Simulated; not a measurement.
Calculated with an electronic-structure code: LaSi3Ir, settings compared

The input file (plane waves):

```yaml
crystal:
  lattice:
    - [0.0, 4.351788, 0.0]
    - [4.351788, 0.0, 0.0]
    - [2.175894, 2.175894, -4.999169]
  atoms:
    - { symbol: Ir, position: [0.0, 0.0, 0.0] }
    - { symbol: Si, position: [0.7599, 0.7599, 0.4802] }
    - { symbol: Si, position: [0.6088, 0.1088, 0.7824] }
    - { symbol: Si, position: [0.1088, 0.6088, 0.7824] }
    - { symbol: La, position: [0.3455, 0.3455, 0.309] }
  symmetry: { tolerance: 0.0003 }
kpoints:
  mp_grid: { grid: [5, 5, 5], shift: [0, 0, 0] }
magnetization:
  spin_polarized: false
scf:
  occupations: { method: fermi_dirac }
hamiltonian:
  pseudopotentials: { kind: paw }
  xc: pbe
basis:
  ecutwfc: 420
output:
  forces: true
  stress: true
  eigenvalues: true
```

Run with:

```bash
dft run input.yaml --threads 1 --pin off --max-ram 2560MiB --backend cpu --events-out ev --progress --plain --runs-dir out
```

Origin of the cell: a database entry, scaled a little.

The smearing width isn't typed, so it takes its default of 0.1 eV.

Output of this run (shortened):

```
SCF iter   1: F=—  HF=-20097.073756 eV  Δρ=3.83e-3  dr2=1.59e-2
SCF iter   2: F=—  HF=-20097.073883 eV  Δρ=2.14e-3  dr2=4.74e-3
SCF iter   3: F=—  HF=-20097.073953 eV  Δρ=9.97e-4  dr2=1.64e-3
SCF iter   4: F=—  HF=-20097.073750 eV  Δρ=2.05e-4  dr2=5.95e-5
SCF iter   5: F=—  HF=-20097.073764 eV  Δρ=7.49e-5  dr2=6.14e-6
SCF iter   6: F=—  HF=-20097.073764 eV  Δρ=1.64e-5  dr2=3.88e-7
SCF iter   7: F=-20097.073764 eV  HF=-20097.073764 eV  Δρ=3.50e-6  dr2=1.59e-8
SCF 1 converged in 7 iterations: F = -20097.073764 eV  dr2 = 1.59e-8
SCF converged after 7 iterations
Free energy (F): -20097.073764 eV
Harris-Foulkes:  -20097.073764 eV  (|F-HF|=5.94e-9)
Internal energy: -20097.023902 eV  (E = F + TS)
E sigma→0 (E₀):  -20097.048833 eV
Entropy (-TS):   -0.049862 eV (-9.972 meV/atom)
Fermi energy:    12.758405 eV
--- Per-component energies (eV) ---
  E_band       = -235.250391
  E_kinetic    = 936.625421
  E_local      = -2565.280055  (includes V_loc(G=0)·N_el)
  E_nonlocal   = 243.630461
  E_hartree    = 1021.662226
  E_xc         = -574.873212
  E_vxc        = -590.665628  (∫ρ·V_xc dr)
  E_paw        = -16177.797022  (= ΣΔE_a)
  E_vpaw       = -302.880493  (= ΣTr[D̂ρ^β])
  E_aug_tail   = 0.000084  (compensation charges beyond the density's cutoff)
  E_ewald      = -2980.991805
  E_smearing   = -0.049862  (= −TS)
  Σ components = -20097.073764   (vs F -20097.073764, Δ=0.00e0)
--- Forces (eV/Å), atoms counted from 1 ---
  atom   1  Ir    -0.000000    -0.000000     0.297848
  atom   2  Si     0.000000     0.000000     0.070508
  atom   3  Si    -0.000000    -0.000000    -0.146939
  atom   4  Si     0.000000     0.000000    -0.146939
  atom   5  La     0.000000     0.000000    -0.074496
  max |Σ_I F_I| component: 1.77e-5 eV/Å
--- Stress (GPa, compression-positive) ---
       -4.486466       0.000000       0.000000
        0.000000      -4.486466       0.000000
        0.000000      -0.000000      -4.010729
  P = ⅓ Tr σ = -4.3279 GPa (-43.279 kbar)
```

The same input was run again with these changes:

1. `scf.initial_density.chi_scale` default → 0.1; `kpoints.mp_grid.shift` [0, 0, 0] → [0.5, 0.5, 0.5]; `scf.eigensolver.kind` default → davidson
2. `scf.mixing.algorithm` default → broyden; `scf.mixing.beta` default → 0.7; `kpoints.mp_grid.shift` [0, 0, 0] → [0.5, 0.5, 0.5]
3. `hamiltonian.hubbard` default → { sites: [{ species: Ir, l: d, u_eff: 1.0 }], double_counting: amf }
4. `kpoints.mp_grid.grid` [5, 5, 5] → [0, 5, 5]; `scf.max_iter` default → 50

| run | end | SCF iterations | P (GPa) | max force component (eV/Å) | moment (μB) | ΔE(σ→0) (meV/atom) |
| --- | --- | --- | --- | --- | --- | --- |
| base | converged | 7 | -4.33 | 0.298 | – | 0 |
| 1 | converged | 11 | -4.22 | 0.319 | – | -5.29 |
| 2 | converged | 7 | -4.22 | 0.319 | – | -5.29 |
| 3 | converged | 10 | -4.32 | 0.301 | – | – |
| 4 | input refused | 0 | – | – | – | – |

Energies are compared only where functional, datasets, charge and starting cell are the same.

Caveats of the base run: no moments, though an odd count or open d shells may carry them; no spin-orbit coupling, though heavy elements are present; the k mesh is coarse if the cell is a metal.

Run 1: the k mesh keeps only part of the crystal's symmetry.
Run 2: the k mesh keeps only part of the crystal's symmetry.

The base run took 3 s on 1 thread of Intel(R) Xeon(R) 6975P-C (Granite Rapids) (shared host), peak memory 0.4 GiB, from the program's own first density.
